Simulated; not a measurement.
KNbO3, space group P4mm, a point defect in a supercell

With the program's Python interface.

Notebook, run cell by cell (the value of a cell's last expression is shown):

**Cell 1**
```python
import dft as az
import numpy as np
```

**Cell 2**
```python
vectors = np.array([
    [3.996, 0.0, 0.0],
    [0.0, 3.996, 0.0],
    [0.0, 0.0, 4.063],
])
cell = (
    az.Lattice.of(vectors)
    .atom('K', [0.0, 0.0, 0.018])
    .atom('Nb', [0.5, 0.5, 0.5])
    .atom('O', [0.5, 0.5, 0.044])
    .atom('O', [0.5, 0.0, 0.54])
    .atom('O', [0.0, 0.5, 0.54])
)
host = cell.supercell(2, 2, 1)
defective = host.substitution('N', at=[0.0, 0.5, 0.54], replaces='O')
```

**Cell 3**
```python
def with_settings(structure):
    return (
        structure.calculation()
        .kpoints(mesh=(2, 2, 3))
        .pseudopotentials('paw')
        .occupations('gaussian', width=0.02)
        .band_table()
    )
```

**Cell 4**
```python
perfect = with_settings(host).run().report
model = (
    with_settings(defective)
    .relax(force_tolerance=0.03, max_steps=25)
)
result = model.run()
rep = result.report
```
Output:
```text
DeckWarning: basis.ecutwfc = 420 eV, auto-derived from the records' recommended cutoffs: set by K (normal level)
```

**Cell 5**
```python
rep['kpoints_frac'][:4]
```
Output:
```text
[[0.0, 0.0, 0.0], [0.0, 0.0, 0.3333333333333333], [0.0, -0.5, 0.0], [0.0, -0.5, 0.3333333333333333]]
```

**Cell 6**
```python
rep['mixing_algorithm'], rep['preconditioner'], rep['eigensolver']
```
Output:
```text
('MSR1', 'LDOS', 'band_cg')
```

**Cell 7**
```python
n_host, n_defect = len(perfect['lattice']['sites']), len(rep['lattice']['sites'])
print(f'perfect cell: {n_host} atoms, F = {perfect["free_energy_ev"]:.4f} eV')
print(f'defect cell:  {n_defect} atoms, F = {rep["free_energy_ev"]:.4f} eV')
# chemical potentials are still to be added to this difference
print(f'difference {rep["free_energy_ev"] - perfect["free_energy_ev"]:.4f} eV (no chemical potentials)')
```
Output:
```text
perfect cell: 20 atoms, F = -31190.0939 eV
defect cell:  20 atoms, F = -31003.8433 eV
difference 186.2506 eV (no chemical potentials)
```

**Cell 8**
```python
for label, run in (('perfect', perfect), ('defect', rep)):
    levels, filled = np.array(run['eigenvalues_ev'][0]), np.array(run['occupations'][0])
    top = int(np.argmin(np.abs(levels - run['fermi_energy_ev'])))
    window = slice(max(top - 3, 0), top + 4)
    print(label, 'levels near E_F at the first k-point:', ', '.join(f'{e - run["fermi_energy_ev"]:.2f} ({f:.2f})' for e, f in zip(levels[window], filled[window])))
```
Output:
```text
perfect levels near E_F at the first k-point: -1.64 (2.00), -1.64 (2.00), -0.82 (2.00), 0.80 (0.00), 1.46 (0.00), 1.46 (0.00), 1.55 (0.00)
defect levels near E_F at the first k-point: -0.81 (2.00), -0.69 (2.00), -0.66 (2.00), 0.05 (0.00), 1.39 (0.00), 2.01 (0.00), 2.01 (0.00)
```

**Cell 9**
```python
start = np.array([site.position for site in defective.resolved().sites])
step = np.array([site.position_frac for site in result.lattice.sites]) - start
moved = np.linalg.norm((step - np.round(step)) @ result.lattice.cell_ang, axis=1)
print('relaxation by atom (A):', ' '.join(f'{site.symbol}:{d:.3f}' for site, d in zip(result.lattice.sites, moved)))
```
Output:
```text
relaxation by atom (A): K:0.024 Nb:0.010 O:0.015 O:0.016 N:0.026 K:0.024 Nb:0.011 O:0.011 O:0.016 O:0.004 K:0.009 Nb:0.010 O:0.015 O:0.016 O:0.044 K:0.009 Nb:0.011 O:0.011 O:0.016 O:0.001
```

Absolute energies stand on the zero of these potentials, so only differences at equal settings mean something. A total without «per atom» is that of the cell as typed. The cell holds an odd number of electrons and is run without spin, so a magnetic state may lie lower. Extra carriers fill band states at a few k-points, so forces and energy hang on the mesh. The computed bands are complete only to about 4.7 eV above the Fermi level. The difference holds no chemical potentials. Each cell's levels count from its own Fermi level and aren't aligned; one k-point can hide that the defect cell is metallic. No functional is typed, so the default, PBE, holds. The structure is a deposited one; some such entries were measured under pressure or heat, so a shift against it needn't be the functional's error alone. Gaps and levels are Kohn-Sham values on a finite set of k-points, without spin-orbit coupling. Warnings are shown shortened and without file and line. The supercell is small, so the defect meets its images and the energies aren't those of an isolated defect; a partly filled defect level may also lower its energy by spin or distortion. For a charged cell the difference holds no correction, alignment or term for the electrons' reservoir. Timing: 4 min on 1 thread of Arm Neoverse V1 (shared host), peak memory 0.63 GiB.
